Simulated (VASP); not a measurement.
Crystal: TiAl15N16 (a cell with a defect).

```xyz
32
Lattice="6.2200 0.0000 0.0000 -3.1100 5.3867 0.0000 0.0000 0.0000 9.9600" Properties=species:S:1:pos:R:3 pbc="T T T"
Ti    1.5550    0.8978    0.0000
Al    1.5550    0.8978    4.9800
Al    0.0000    3.5911    0.0000
Al    0.0000    3.5911    4.9800
Al    4.6650    0.8978    0.0000
Al    4.6650    0.8978    4.9800
Al    3.1100    3.5911    0.0000
Al    3.1100    3.5911    4.9800
Al    0.0000    1.7956    2.4900
Al    0.0000    1.7956    7.4700
Al   -1.5550    4.4889    2.4900
Al   -1.5550    4.4889    7.4700
Al    3.1100    1.7956    2.4900
Al    3.1100    1.7956    7.4700
Al    1.5550    4.4889    2.4900
Al    1.5550    4.4889    7.4700
N     1.5550    0.8978    1.9024
N     1.5550    0.8978    6.8824
N     0.0000    3.5911    1.9024
N     0.0000    3.5911    6.8824
N     4.6650    0.8978    1.9024
N     4.6650    0.8978    6.8824
N     3.1100    3.5911    1.9024
N     3.1100    3.5911    6.8824
N     0.0000    1.7956    4.3924
N     0.0000    1.7956    9.3724
N    -1.5550    4.4889    4.3924
N    -1.5550    4.4889    9.3724
N     3.1100    1.7956    4.3924
N     3.1100    1.7956    9.3724
N     1.5550    4.4889    4.3924
N     1.5550    4.4889    9.3724
```

Base run:

* Program: VASP 6.6.1
* Functional: PBEsol
* Potentials or basis: VASP PAW PBE potentials, release 64 (Ti_sv, Al, N)
* Cutoff: 450 eV
* k mesh: 3 × 3 × 2
* Occupations: gaussian, width 0.03 eV
* Spin: collinear spin, ferromagnetic start
* Hubbard terms: Ti d U = 3 eV

Its results: band gap on the k mesh 0.48 eV, indirect (least direct gap 0.68 eV); net moment 1.00 μB per cell; site moments Ti +0.79; Al +0.00, +0.01, -0.00; N -0.00, +0.00, -0.01 μB; largest force 2.899 eV/Å.

**Question.** The run is repeated on the same cell with these changes: further incar settings from LREAL = Auto; ALGO = All; EDIFF = 1e-05; NBANDS = 94; ISYM = 0 to LREAL = Auto; ALGO = Normal; EDIFF = 1e-05; NBANDS = 94. What comes out?

**Answer.** Band gap on the k mesh none (metal or under the smearing width); net moment -1.00 μB per cell; site moments Ti -0.72; Al -0.00, -0.01; N +0.01, -0.00, +0.00, +0.02 μB; largest force 2.573 eV/Å.

Caveats: some runs use coarse meshes; the PAW data sets were made with another functional, which shifts forces and pressure a little.

A k mesh can miss the band edges.

Not every run made on this cell is shown here.

Run times: of two timed runs behind this (PBEsol+U single point; inputs of 32 atoms), the shorter needed 4 min of wall time and the longer 9.1 min, on 4 MPI ranks of Intel Xeon Platinum 8488C (Sapphire Rapids). Launch command: `mpirun -np 4 vasp_std > vasp.out`. The hosts were shared with other jobs, which can slow a run.
